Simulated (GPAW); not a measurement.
Cr3GaN:

```
Ga Cr N
1.0
     3.82920    0.00000    0.00000
     0.00000    3.82920    0.00000
     0.00000    0.00000    3.82920
Ga Cr N
1 3 1
Direct
  0.00000 0.00000 0.00000
  0.50000 0.50000 0.00000
  0.00000 0.50000 0.50000
  0.50000 0.00000 0.50000
  0.50000 0.50000 0.50000
```

The cell comes from a database or a generator and needn't be the stable form of this composition.

Base run:

| Item | Value |
| --- | --- |
| Program | GPAW 26.7.0 |
| Functional | PBEsol |
| Potentials or basis | PAW data sets generated in the run's folder for this functional |
| Cutoff | 800 eV |
| Basis | pw |
| k mesh | 7 × 7 × 7 |
| Occupations | fermi-dirac, width 0.05 eV |
| Spin | collinear spin, ferromagnetic start |
| Starting moments | [0.0, 3.0, 3.0, 3.0, 0.0] μB |
| Hubbard terms | Cr d U = 1 eV |

Its results: pressure 8.3 GPa; net moment 6.02 μB per cell; site moments Ga -0.11; Cr +1.94; N -0.08 μB.

Problem. The run is repeated on the same cell with these changes: hubbard terms from Cr d U = 1 eV to Cr d U = 3 eV. What comes out?

Solution. Pressure 41.2 GPa; net moment 9.97 μB per cell; site moments Ga -0.26; Cr +3.21; N -0.12 μB.

Caveats: only a ferromagnetic start was run, and an antiferromagnetic order may lie lower in energy; the pressure on the cell as given is tens of GPa (some runs).

Of two timed runs behind this (PBEsol+U band structure; inputs of 5 atoms), the shorter took 4.2 min of wall time and the longer 5.6 min, on one thread of AMD EPYC 7R43 (Zen 3). The hosts were shared with other jobs.
